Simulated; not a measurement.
# NbRu (P4/mmm): equation of state

How stiff is NbRu in PBE, and what volume does it want? The cell is scaled to several volumes.

Everything below comes from runs of the program. Logs are shortened: lines on timing, memory, paths and dates and some standing lists are left out, and cuts for length are marked.

## (1) Starting point

It takes space group P4/mmm (No. 123, tetragonal). The conventional cell has a = 3.000 Å, b = 3.000 Å, c = 3.380 Å, α = 90.00°, β = 90.00°, γ = 90.00°. Ru (site symmetry 4/mmm) has 8 Nb at 2.71 Å and 4 Ru at 3.00 Å as nearest neighbours. Nb (site symmetry 4/mmm) is surrounded by 8 Ru at 2.71 Å and 4 Nb at 3.00 Å.

## (2) Single point, PBE, 14.30 Å³/atom (volume scaled by 0.94)

input.yaml

```yaml
crystal:
  lattice:
    - [2.9387583261, 0.0, 0.0]
    - [0.0, 2.9387583261, 0.0]
    - [0.0, 0.0, 3.3110010475]
  atoms:
    - { symbol: Ru, position: [0.5, 0.5, 0.5] }
    - { symbol: Nb, position: [0.0, 0.0, 0.0] }
hamiltonian:
  xc: pbe
  pseudopotentials: { kind: paw }
kpoints:
  mp_grid: { grid: [9, 9, 8] }
scf:
  occupations: { method: fermi_dirac, width: 0.05 }
output:
  forces: true
  stress: true
  eigenvalues: true
```

Potentials or basis: built-in PAW.

Launch:

```sh
dft run input.yaml --threads 2 --pin off --max-ram 5120MiB --backend cpu --events-out ev --progress --plain --runs-dir out
```

Output:

```text
Warning: RAYON_NUM_THREADS=2 ignored (pool sized by the plan → 2); use --threads N
Engine: dft, aarch64-unknown-linux-gnu
Pseudopotentials: kind: paw
Pseudopotential: Ru, paw, valence charge 16, recommended cutoff 420 eV (normal), Ru.paw
Pseudopotential: Nb, paw, valence charge 13, recommended cutoff 420 eV (normal), Nb.paw
Functional definition: PBE
  parameter kappa = 0.804
  parameter beta = 0.06672455060314922
  exchange = pbe_x(kappa = kappa, mu = beta*pi^2/3)
  correlation = pbe_c(beta = beta)
Crystal: 2 atoms, lattice volume = 28.595 Å³
Basis set: ecut = 420 eV, 559 PW (Γ), exchange–correlation on 40×40×48 points (8 copies of the dense FFT grid, shifted against one another)
Bands: 19, of which v1, the nominal top of the filled ones, is band 15 counted from 1 (14 counted from 0)
Symmetry: 16 space group operations
Space group: P4/mmm (ITA 123), of the structure as read, at distance tolerance 3.1e-5 Å
k-points: 75 of 648
Non-local potential: Ru, projectors of the file, l = 0: 3, l = 1: 2, l = 2: 2, l = 3: 1
Non-local potential: Nb, projectors of the file, l = 0: 3, l = 1: 2, l = 2: 2, l = 3: 1
PAW form: soft (Blöchl's): semilocal exchange-correlation on the pseudo side does not see the compensation charge
PAW one-centre angular grid: Ru, 590 points (default); XC on 64 Gauss nodes
PAW one-centre angular grid: Nb, 590 points (default); XC on 64 Gauss nodes
Initial density: superposition of atomic densities (neutral atoms: chi_scale 0, normalization atom), corrected by the library's trained network
Initial wavefunctions: pseudopotential atomic-orbital guess
Functional: x = pbe(κ = 0.804, μ = 0.2195149727645171), c = pbe(β = 0.06672455060314922)
SCF iter   1: F=—  HF=-10431.041547 eV  |F-HF|=—  |Δ(HF+E_count)|=         —  Δρ=6.92e-3  dr2=1.23e-2  ethr=1.77e-3  ⟨swp⟩=5.1  Hψ=5967  notcnv=0
preconditioner: auto → none  [metal: Δε(μ)=0.011 eV  Ē_g=5.698 eV  σ=0.050 eV  W_gap=0.06  n_scr=6 (ndim 8)  ℏωp=25.0 eV  f_vac=0.000  D(μ)=2.80/eV (n_scr^D=28)  sad-step TF]
SCF iter   2: F=—  HF=-10431.040661 eV  |F-HF|=—  |Δ(HF+E_count)|=   8.86e-4  Δρ=4.11e-3  dr2=6.88e-3  ethr=4.24e-5  ⟨swp⟩=2.0  Hψ=2404  notcnv=0
SCF iter   3: F=—  HF=-10431.039536 eV  |F-HF|=—  |Δ(HF+E_count)|=   1.12e-3  Δρ=5.65e-4  dr2=1.04e-4  ethr=2.37e-5  ⟨swp⟩=1.6  Hψ=1594  notcnv=0
SCF iter   4: F=—  HF=-10431.039522 eV  |F-HF|=—  |Δ(HF+E_count)|=   1.40e-5  Δρ=2.15e-4  dr2=1.97e-5  ethr=3.57e-7  ⟨swp⟩=2.2  Hψ=2266  notcnv=0
SCF iter   5: F=—  HF=-10431.039558 eV  |F-HF|=—  |Δ(HF+E_count)|=   3.60e-5  Δρ=3.07e-5  dr2=1.37e-7  ethr=6.78e-8  ⟨swp⟩=2.3  Hψ=2227  notcnv=0
SCF iter   6: F=-10431.039558 eV  HF=-10431.039558 eV  |F-HF|=1.03e-9  |Δ(HF+E_count)|=   1.25e-9  Δρ=6.67e-6  dr2=4.52e-9  ethr=3.45e-10  ⟨swp⟩=4.7  Hψ=5670  notcnv=0
SCF 1 converged in 6 iterations: F = -10431.039558 eV  dr2 = 4.52e-9
SCF converged after 6 iterations
Free energy (F): -10431.039558 eV
Harris-Foulkes:  -10431.039558 eV  (|F-HF|=1.03e-9)
Internal energy: -10431.017272 eV  (E = F + TS)
E sigma→0 (E₀):  -10431.028415 eV
Entropy (-TS):   -0.022287 eV (-11.143 meV/atom)
Fermi energy:    23.326195 eV
--- Per-component energies (eV) ---
  E_band       = -69.377540
  E_kinetic    = 919.725028
  E_local      = -1906.141685  (includes V_loc(G=0)·N_el)
  E_nonlocal   = 463.226971
  E_hartree    = 620.923031
  E_xc         = -369.898320
  E_vxc        = -457.261217  (∫ρ·V_xc dr)
  E_paw        = -6534.973540  (= ΣΔE_a)
  E_vpaw       = -330.771089  (= ΣTr[D̂ρ^β])
  E_aug_tail   = -0.000174  (compensation charges beyond the density's cutoff)
  E_ewald      = -3623.878583
  E_smearing   = -0.022287  (= −TS)
  E_closure    = -0.000000  (closes the sum)
  Σ components = -10431.039558   (vs F -10431.039558, Δ=0.00e0)
--- Forces (eV/Å), atoms counted from 1 ---
  atom   1  Ru     0.00000000    -0.00000000    -0.00000000
  atom   2  Nb    -0.00000000     0.00000000     0.00000000
  max |Σ_I F_I| component: 7.79e-29 eV/Å
--- Stress (GPa, compression-positive) ---
       33.568864      -0.000000       0.000000
       -0.000000      33.568864      -0.000000
        0.000000      -0.000000      31.953221
  P = ⅓ Tr σ = 33.0303 GPa (330.303 kbar)
--- Band table (eV; the first three rows and the last of 75) ---
  k-point 0: bands = ["-49.6318", "-31.8730", "-19.7087", "-19.5649", "-19.5649", "-7.8519", "-7.6117", "-7.6117", "15.6121", "16.8463", "17.1446", "20.7320", "20.7320", "21.8483", "23.5578", "25.1710", "27.4809", "27.6994", "27.6994"]
  k-point 1: bands = ["-49.6311", "-31.8725", "-19.7123", "-19.5629", "-19.5629", "-7.9020", "-7.6147", "-7.6147", "15.9324", "17.0952", "17.2996", "20.8011", "20.8011", "21.9375", "23.1708", "25.1204", "26.9791", "26.9791", "27.2916"]
  k-point 2: bands = ["-49.6292", "-31.8713", "-19.7209", "-19.5582", "-19.5582", "-8.0214", "-7.6222", "-7.6222", "16.8090", "17.7511", "17.7520", "21.0128", "21.0128", "22.1764", "22.2112", "24.8596", "25.6325", "25.6325", "26.8202"]
  k-point 74: bands = ["-49.5881", "-31.7026", "-19.7653", "-19.7635", "-19.7164", "-8.2921", "-8.2869", "-8.0158", "19.3476", "19.4964", "19.9753", "20.2933", "20.5058", "20.6052", "22.9817", "24.0346", "26.6962", "27.8367", "32.1133"]
```

It took 1.1 s on 2 threads of Arm Neoverse V2, shared host; peak memory 0.32 GiB.

What came out:

- Free energy: -10431.0396 eV
- Pressure: 33.0 GPa
- Band gap on the k mesh: none (metal or under the smearing width)

## (3) Single point, PBE, 14.60 Å³/atom (volume scaled by 0.96)

Changes to input.yaml since step 2:

```diff
@@ -2,5 +2,5 @@
   lattice:
-    - [2.9387583261, 0.0, 0.0]
-    - [0.0, 2.9387583261, 0.0]
-    - [0.0, 0.0, 3.3110010475]
+    - [2.9594544892, 0.0, 0.0]
+    - [0.0, 2.9594544892, 0.0]
+    - [0.0, 0.0, 3.3343187245]
   atoms:
```

Potentials or basis: built-in PAW.

Launch:

```sh
dft run input.yaml --threads 2 --pin off --max-ram 5120MiB --backend cpu --events-out ev --progress --plain --runs-dir out
```

Run time: 1.1 s. Hardware: 2 threads of Arm Neoverse V2, shared host; peak memory 0.32 GiB.

Results (log left out):

```yaml
Free_energy: -10431.1507 eV
Pressure: 25.7 GPa
Band_gap_on_the_k_mesh: none (metal or under the smearing width)
```

## (4) Single point, PBE, 14.91 Å³/atom (volume scaled by 0.98)

Changes to input.yaml since step 3:

```diff
@@ -2,5 +2,5 @@
   lattice:
-    - [2.9594544892, 0.0, 0.0]
-    - [0.0, 2.9594544892, 0.0]
-    - [0.0, 0.0, 3.3343187245]
+    - [2.9798651651, 0.0, 0.0]
+    - [0.0, 2.9798651651, 0.0]
+    - [0.0, 0.0, 3.3573147527]
   atoms:
```

Potentials or basis: built-in PAW.

Launch:

```sh
dft run input.yaml --threads 2 --pin off --max-ram 5120MiB --backend cpu --events-out ev --progress --plain --runs-dir out
```

Output:

```text
Warning: RAYON_NUM_THREADS=2 ignored (pool sized by the plan → 2); use --threads N
[... 9 set-up lines as earlier in the session ...]
Crystal: 2 atoms, lattice volume = 29.812 Å³
Basis set: ecut = 420 eV, 575 PW (Γ), exchange–correlation on 40×40×48 points (8 copies of the dense FFT grid, shifted against one another)
Bands: 19, of which v1, the nominal top of the filled ones, is band 15 counted from 1 (14 counted from 0)
[... 2 set-up lines as earlier in the session ...]
k-points: 75 of 648
[... 8 set-up lines as earlier in the session ...]
SCF iter   1: F=—  HF=-10431.236146 eV  |F-HF|=—  |Δ(HF+E_count)|=         —  Δρ=6.15e-3  dr2=1.20e-2  ethr=1.77e-3  ⟨swp⟩=5.1  Hψ=5908  notcnv=0
preconditioner: auto → none  [metal: Δε(μ)=0.005 eV  Ē_g=5.423 eV  σ=0.050 eV  W_gap=0.03  n_scr=6 (ndim 8)  ℏωp=24.5 eV  f_vac=0.000  D(μ)=3.18/eV (n_scr^D=40)  sad-step TF]
SCF iter   2: F=—  HF=-10431.236176 eV  |F-HF|=—  |Δ(HF+E_count)|=   2.98e-5  Δρ=4.01e-3  dr2=7.48e-3  ethr=4.15e-5  ⟨swp⟩=2.1  Hψ=2470  notcnv=0
SCF iter   3: F=—  HF=-10431.235294 eV  |F-HF|=—  |Δ(HF+E_count)|=   8.82e-4  Δρ=6.15e-4  dr2=1.20e-4  ethr=2.58e-5  ⟨swp⟩=1.2  Hψ=1438  notcnv=0
SCF iter   4: F=—  HF=-10431.235273 eV  |F-HF|=—  |Δ(HF+E_count)|=   2.10e-5  Δρ=2.55e-4  dr2=2.02e-5  ethr=4.12e-7  ⟨swp⟩=2.3  Hψ=2160  notcnv=0
SCF iter   5: F=—  HF=-10431.235289 eV  |F-HF|=—  |Δ(HF+E_count)|=   1.63e-5  Δρ=3.57e-5  dr2=2.03e-7  ethr=6.95e-8  ⟨swp⟩=2.4  Hψ=2390  notcnv=0
SCF iter   6: F=-10431.235289 eV  HF=-10431.235289 eV  |F-HF|=1.71e-9  |Δ(HF+E_count)|=   4.16e-9  Δρ=6.73e-6  dr2=7.32e-9  ethr=3.45e-10  ⟨swp⟩=4.8  Hψ=5815  notcnv=0
SCF 1 converged in 6 iterations: F = -10431.235289 eV  dr2 = 7.32e-9
SCF converged after 6 iterations
Free energy (F): -10431.235289 eV
Harris-Foulkes:  -10431.235289 eV  (|F-HF|=1.71e-9)
Internal energy: -10431.210857 eV  (E = F + TS)
E sigma→0 (E₀):  -10431.223073 eV
Entropy (-TS):   -0.024432 eV (-12.216 meV/atom)
Fermi energy:    22.224920 eV
--- Per-component energies (eV) ---
  E_band       = -98.978688
  E_kinetic    = 915.550393
  E_local      = -1973.226860  (includes V_loc(G=0)·N_el)
  E_nonlocal   = 462.637314
  E_hartree    = 640.848489
  E_xc         = -368.549066
  E_vxc        = -455.435717  (∫ρ·V_xc dr)
  E_paw        = -6534.583285  (= ΣΔE_a)
  E_vpaw       = -330.200050  (= ΣTr[D̂ρ^β])
  E_aug_tail   = -0.000176  (compensation charges beyond the density's cutoff)
  E_ewald      = -3573.887665
  E_smearing   = -0.024432  (= −TS)
  E_closure    = -0.000000  (closes the sum)
  Σ components = -10431.235289   (vs F -10431.235289, Δ=0.00e0)
--- Forces (eV/Å), atoms counted from 1 ---
  atom   1  Ru     0.00000000    -0.00000000     0.00000000
  atom   2  Nb    -0.00000000    -0.00000000     0.00000000
  max |Σ_I F_I| component: 6.71e-30 eV/Å
--- Stress (GPa, compression-positive) ---
       19.633237       0.000000       0.000000
        0.000000      19.633237       0.000000
        0.000000       0.000000      17.699240
  P = ⅓ Tr σ = 18.9886 GPa (189.886 kbar)
--- Band table (eV; the first three rows and the last of 75) ---
  k-point 0: bands = ["-50.6660", "-33.0245", "-20.7217", "-20.5988", "-20.5988", "-8.9990", "-8.7891", "-8.7891", "14.6636", "16.1166", "16.3963", "19.7784", "19.7784", "20.8301", "22.4673", "23.9839", "26.1564", "26.3601", "26.3601"]
  k-point 1: bands = ["-50.6654", "-33.0239", "-20.7252", "-20.5972", "-20.5972", "-9.0411", "-8.7913", "-8.7913", "14.9685", "16.3463", "16.5450", "19.8424", "19.8424", "20.9146", "22.1089", "23.9324", "25.6901", "25.6901", "25.9819"]
  k-point 2: bands = ["-50.6640", "-33.0223", "-20.7337", "-20.5934", "-20.5934", "-9.1418", "-8.7968", "-8.7968", "15.8084", "16.9463", "16.9787", "20.0384", "20.0384", "21.1409", "21.2131", "23.6706", "24.4255", "24.4255", "25.5463"]
  k-point 74: bands = ["-50.6304", "-32.8812", "-20.7708", "-20.7695", "-20.7285", "-9.3794", "-9.3754", "-9.1326", "18.4226", "18.5766", "18.9898", "19.3010", "19.5357", "19.6147", "21.8963", "22.8791", "25.4328", "26.4985", "30.6460"]
```

It took 1.1 s on 2 threads of Arm Neoverse V2, shared host; peak memory 0.32 GiB.

Results:

* Free energy: -10431.2353 eV
* Pressure: 19.0 GPa
* Band gap on the k mesh: none (metal or under the smearing width)

## (5) Single point, PBE, 15.21 Å³/atom

Changes to input.yaml since step 4:

```diff
@@ -2,5 +2,5 @@
   lattice:
-    - [2.9798651651, 0.0, 0.0]
-    - [0.0, 2.9798651651, 0.0]
-    - [0.0, 0.0, 3.3573147527]
+    - [3.0, 0.0, 0.0]
+    - [0.0, 3.0, 0.0]
+    - [0.0, 0.0, 3.38]
   atoms:
@@ -19 +19,5 @@
   eigenvalues: true
+  write_density: true
+  write_potential: true
+  elf: true
+  volumetric_format: npy
```

Launch:

```sh
dft run input.yaml --threads 2 --pin off --max-ram 5120MiB --backend cpu --events-out ev --progress --plain --runs-dir out
```

Wall time 1.6 s (2 threads of Arm Neoverse V2, shared host); peak memory 0.33 GiB.

The run converged. Its results:

```
Free energy            : -10431.2958 eV
Pressure               : 13.0 GPa
Band gap on the k mesh : none (metal or under the smearing width)
```

## (6) Single point, PBE, 15.51 Å³/atom (volume scaled by 1.02)

Changes to input.yaml since step 5:

```diff
@@ -2,5 +2,5 @@
   lattice:
-    - [3.0, 0.0, 0.0]
-    - [0.0, 3.0, 0.0]
-    - [0.0, 0.0, 3.38]
+    - [3.0198681287, 0.0, 0.0]
+    - [0.0, 3.0198681287, 0.0]
+    - [0.0, 0.0, 3.4023847583]
   atoms:
@@ -19,5 +19 @@
   eigenvalues: true
-  write_density: true
-  write_potential: true
-  elf: true
-  volumetric_format: npy
```

Potentials or basis: built-in PAW.

Launch:

```sh
dft run input.yaml --threads 2 --pin off --max-ram 5120MiB --backend cpu --events-out ev --progress --plain --runs-dir out
```

Wall time 1.2 s (2 threads of Arm Neoverse V2, shared host); peak memory 0.33 GiB.

Results (log left out):

```yaml
Free_energy: -10431.3345 eV
Pressure: 7.5 GPa
Band_gap_on_the_k_mesh: none (metal or under the smearing width)
```

## (7) Single point, PBE, 15.82 Å³/atom (volume scaled by 1.04)

Changes to input.yaml since step 6:

```diff
@@ -2,5 +2,5 @@
   lattice:
-    - [3.0198681287, 0.0, 0.0]
-    - [0.0, 3.0198681287, 0.0]
-    - [0.0, 0.0, 3.4023847583]
+    - [3.0394782115, 0.0, 0.0]
+    - [0.0, 3.0394782115, 0.0]
+    - [0.0, 0.0, 3.4244787849]
   atoms:
```

Launch:

```sh
dft run input.yaml --threads 2 --pin off --max-ram 5120MiB --backend cpu --events-out ev --progress --plain --runs-dir out
```

Wall time 1.5 s (2 threads of Arm Neoverse V2, shared host); peak memory 0.33 GiB.

Results (log left out):

```
Free energy            : -10431.3534 eV
Pressure               : 2.6 GPa
Band gap on the k mesh : none (metal or under the smearing width)
```

## (8) Single point, PBE, 16.12 Å³/atom (volume scaled by 1.06)

Changes to input.yaml since step 7:

```diff
@@ -2,5 +2,5 @@
   lattice:
-    - [3.0394782115, 0.0, 0.0]
-    - [0.0, 3.0394782115, 0.0]
-    - [0.0, 0.0, 3.4244787849]
+    - [3.0588384673, 0.0, 0.0]
+    - [0.0, 3.0588384673, 0.0]
+    - [0.0, 0.0, 3.4462913398]
   atoms:
```

Launch:

```sh
dft run input.yaml --threads 2 --pin off --max-ram 5120MiB --backend cpu --events-out ev --progress --plain --runs-dir out
```

It took 1.2 s on 2 threads of Arm Neoverse V2, shared host; peak memory 0.33 GiB.

The run converged. Its results:

```yaml
Free_energy: -10431.3546 eV
Pressure: -1.9 GPa
Band_gap_on_the_k_mesh: none (metal or under the smearing width)
```

## (9) Equation of state, PBE

Potentials or basis: built-in PAW.

This step only gathers the single runs of the series.

What came out:

```yaml
Equilibrium_volume: 15.99 Å³/atom
Bulk_modulus_at_fixed_shape_and_positions: 234 GPa
Pressure_derivative_of_the_bulk_modulus: 4.2
```

Energy against volume, from the lowest point:
| volume (Å³/atom) | energy (meV/atom) |
| --- | --- |
| 14.297 | 157.51 |
| 14.602 | 101.93 |
| 14.906 | 59.65 |
| 15.210 | 29.41 |
| 15.514 | 10.06 |
| 15.818 | 0.57 |
| 16.123 | 0.00 |

Caveat: the cell was scaled at fixed shape and fractional positions, which overstates the stiffness of a crystal with free parameters, most of all of layers and chains.
